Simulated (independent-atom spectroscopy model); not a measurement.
**X-ray fluorescence of AlCr₃B₄**

Material: AlCr₃B₄, density 5.299 g/cm³ (from a cell in the Crystallography Open Database). Simulated primary fluorescence of a thick homogeneous sample (Sherman equation, xraylib cascade cross sections); no secondary enhancement or detector response. Only a fixed set of main lines is modelled (Kα, Kβ; from Sc Lℓ, Lη, Lα, Lβ1-4,6,15, Lγ1-3; from Gd Mα and Mβ, which are rough), and Siegbahn partners within 80 eV are merged at their weighted mean. Lines under 1 keV or 0.3 % are left out.

Input settings:

```yaml
task: "xrf"
elements: ["Al", "Cr", "B"]
counts: [1, 3, 4]
density: 5.299   # g/cm^3
photon_energy: 40.0   # keV
incidence_angle: 45   # deg
take_off_angle: 45   # deg
```

Conditions: 40 keV photons, incidence 45°, take-off 45° from the surface.

```csv
energy (keV),assignment,relative intensity,depth (μm)
5.412,"Cr Kα1,2",100.0,16
5.947,"Cr Kβ1,3",16.6,21
```

The depth is the 1/e sampling depth of each line in this geometry.

No peak is listed for Al, B: its lines are not excited, lie outside the range or fall under the cut.
